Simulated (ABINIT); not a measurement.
Wanted: the native input for an ABINIT 10.8.3 (patched build) run.

```
Task                                            : band structure
Functional                                      : revPBE
Potentials or basis                             : JTH PAW PBE v2.0
Cutoff                                          : 544 eV
k mesh                                          : 8 × 8 × 4
Occupations                                     : fermi-dirac, width 0.05 eV
Spin                                            : no spin polarisation
Fine-grid cutoff                                : 1088.46 eV
Exchange and correlation inside the PAW spheres : full angular mesh (pawxcdev 0, this build's default; the released program takes 1)
```

GaP:

```xyz
4
Lattice="3.8417 0.0000 0.0000 -1.9209 3.3270 0.0000 0.0000 0.0000 6.3329" Properties=species:S:1:pos:R:3 pbc="T T T"
Ga    0.0000    2.2180    0.0003
Ga    1.9209    1.1090    3.1668
P     0.0000    2.2180    2.3682
P     1.9209    1.1090    5.5346
```

Measurements of this composition are mostly on another form, of space group No. 216.

The input as run:

run.abi

```
# Datasets: ground state, then fixed potential
ndtset 2

# Pseudopotentials
pp_dirpath "./"
pseudos "Ga.GGA_PBE-JTH.xml, P.GGA_PBE-JTH.xml"

# Structure
acell 3*1.0
rprim
     7.2597965397     0.0000000000     0.0000000000
    -3.6298982698     6.2871682298     0.0000000000
     0.0000000000     0.0000000000    11.9675084254
ntypat 2
znucl 31 15
natom 4
typat 1 1 2 2
xred
     0.3333333333     0.6666666667     0.0000544900
     0.6666666667     0.3333333333     0.5000544900
     0.3333333333     0.6666666667     0.3739455100
     0.6666666667     0.3333333333     0.8739455100

# Plane-wave basis
ecut 544.227725 eV
pawecutdg 40.0

# Exchange and correlation
ixc 14

# Bands and occupations
occopt 3
tsmear 0.05 eV

# SCF cycle
nstep 100

# Output
iomode 3
prtwf 0
prteig 0
prtebands 0
enunit 1
prtden1 1
prtvha1 1
prtvclmb1 1
prtpot1 1

# Dataset 1
kptopt1 1
ngkpt1 8 8 4
nshiftk1 1
shiftk1 0.0 0.0 0.0
nband1 22
tolvrs1 1.0e-9

# Dataset 2: bands along G-M-K-G-A-L-H-A
iscf2 -2
getden2 1
nband2 26
nbdbuf2 2
tolwfr2 1.0e-12
kptopt2 -7
ndivsm2 5
prteig2 1
kptbounds2
     0.0000000000     0.0000000000     0.0000000000
     0.5000000000     0.0000000000     0.0000000000
     0.3333333333     0.3333333333     0.0000000000
     0.0000000000     0.0000000000     0.0000000000
     0.0000000000     0.0000000000     0.5000000000
     0.5000000000     0.0000000000     0.5000000000
     0.3333333333     0.3333333333     0.5000000000
     0.0000000000     0.0000000000     0.5000000000
```

Potentials or basis: JTH PAW PBE v2.0.

The run is started by

```sh
$ abinit run.abi > log 2>&1
```

It gave:

| Property | Result |
| --- | --- |
| Pressure | 4.1 GPa |
| Largest force | 0.005 eV/Å |
| Band gap on the k mesh | 1.43 eV, direct |
| Band gap along the path | 1.43 eV, direct |
| Valence electrons inside the program's atomic spheres | Ga 11.07; P 1.57 |

Caveat: the PAW data sets were made with another functional, which shifts forces and pressure a little.

Wall time 120 s on 1 thread of Arm Neoverse V1, on a shared host, peak memory 0.17 GiB.
